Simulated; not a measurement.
**SrPb3: what symmetry allows forces and stress to be**

```xyz
4
Lattice="5.0048 0.0000 0.0000 0.0000 5.0048 0.0000 0.0000 0.0000 5.0048" Properties=species:S:1:pos:R:3 pbc="T T T"
Sr    0.0000    0.0000    0.0000
Pb    0.0000    2.5024    2.5024
Pb    2.5024    0.0000    2.5024
Pb    2.5024    2.6524    0.0000
```

These are results of an electronic-structure code, DFT PBE, scalar-relativistic, plane waves, PAW, not measurements.

Settings: cutoff 420 eV, Γ-centred mesh 8×8×8 on the computed 4-atom cell, Gaussian smearing of 0.10 eV; no spin polarisation.

This distorted cell has space group Pmm2, with 4 operations.

Task: Without a calculation: in which directions can each atom feel a force?

Result: A force must be left unchanged by every operation that keeps its atom in place, so it lies in the space that those operations leave fixed. Atoms that the group maps onto each other feel forces of one size.
| atom | site symmetry | operations at the site | equivalent to atom | allowed force (Cartesian) |
| --- | --- | --- | --- | --- |
| Sr1 | mm2 | 4 | 1 | along (0.00, 1.00, 0.00) |
| Pb2 | mm2 | 4 | 2 | along (0.00, 1.00, 0.00) |
| Pb3 | mm2 | 4 | 3 | along (0.00, 1.00, 0.00) |
| Pb4 | mm2 | 4 | 4 | along (0.00, 1.00, 0.00) |

That leaves 4 independent force components of 12, tied by 1 condition that the forces sum to zero, so 3 remain. A relaxation in this cell that keeps the symmetry moves the atoms in these directions alone.

Task: And the stress tensor?

Result: It must be invariant under the point group, which leaves 3 independent components: yz, xz, xy vanish.

Task: Do the computed values obey this?

Result: Yes. Forces (eV/Å):
```
Sr1  0.000  0.314  0.000
Pb2  0.000  0.011  0.000
Pb3  0.000  0.020  0.000
Pb4  0.000 -0.345  0.000
```

Stress (GPa, compression positive, xx yy zz yz xz xy): 1.26 1.20 1.15 0.00 0.00 0.00. The program imposes the same operations on density, forces and stress, so this confirms the analysis and is no independent test of the calculation.

Spin–orbit coupling is left out, which can shift energies with elements as heavy as these.

Time and hardware: the PBE single point behind this (4 atoms in its input) took 69 s of wall time on one thread (processor not recorded). The command was `dft run input.yaml --threads 1 --pin off --max-ram 1331MiB --backend cpu --events-out ev --progress --plain --runs-dir out`. The program was a development build.
